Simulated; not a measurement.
**YAs: what relativity and spin–orbit coupling change**

```
Y As
1.0
     0.00000    2.89300    2.89300
     2.89300    0.00000    2.89300
     2.89300    2.89300    0.00000
Y As
1 1
Direct
  0.00000 0.00000 0.00000
  0.50000 0.50000 0.50000
```

Atom numbers follow the list: Y1, As2.

Conventional cell: a = 5.786 Å, b = 5.786 Å, c = 5.786 Å, α = 90.00°, β = 90.00°, γ = 90.00°. Y (atom 1) has 6 As at 2.89 Å as nearest neighbours. As (atom 2) has 6 Y at 2.89 Å as nearest neighbours.

The cell is COD entry 9008767, as deposited and not checked against the literature; nothing was relaxed.

One fixed cell is solved with PBE by LAPW (all electrons) under different relativistic treatments. Pressure is positive in compression.

The runs use a Γ-centred 12×12×12 k mesh, Fermi–Dirac smearing of 0.05 eV, basis error target 0.25 meV/atom, no spin polarisation.

```json
{"setting": "scalar-relativistic", "P (GPa)": "1.60", "lowest level at Γ above −25 eV, from the valence-band top or, without a gap, the Fermi level (eV)": "?"}
{"setting": "non-relativistic", "P (GPa)": "?", "lowest level at Γ above −25 eV, from the valence-band top or, without a gap, the Fermi level (eV)": "-21.98"}
{"setting": "with spin–orbit coupling", "P (GPa)": "1.58", "lowest level at Γ above −25 eV, from the valence-band top or, without a gap, the Fermi level (eV)": "-23.32"}
```

Task: Give the missing entry: row "scalar-relativistic", column "lowest level at Γ above −25 eV, from the valence-band top or, without a gap, the Fermi level (eV)".

Result: -22.34.

Task: Fill in "P (GPa)" for the row "non-relativistic".

Result: 2.11.

Cost: 3 timed runs behind this (inputs of 2 atoms) needed 29 s to 6.3 min of wall time each, on one thread of Arm Neoverse V1 (where recorded). Launch command: `dft run input.yaml --threads 1 --pin off --max-ram 2048MiB --backend cpu --events-out ev --progress --plain --runs-dir out`. Some hosts were shared with other jobs. The program was a development build.
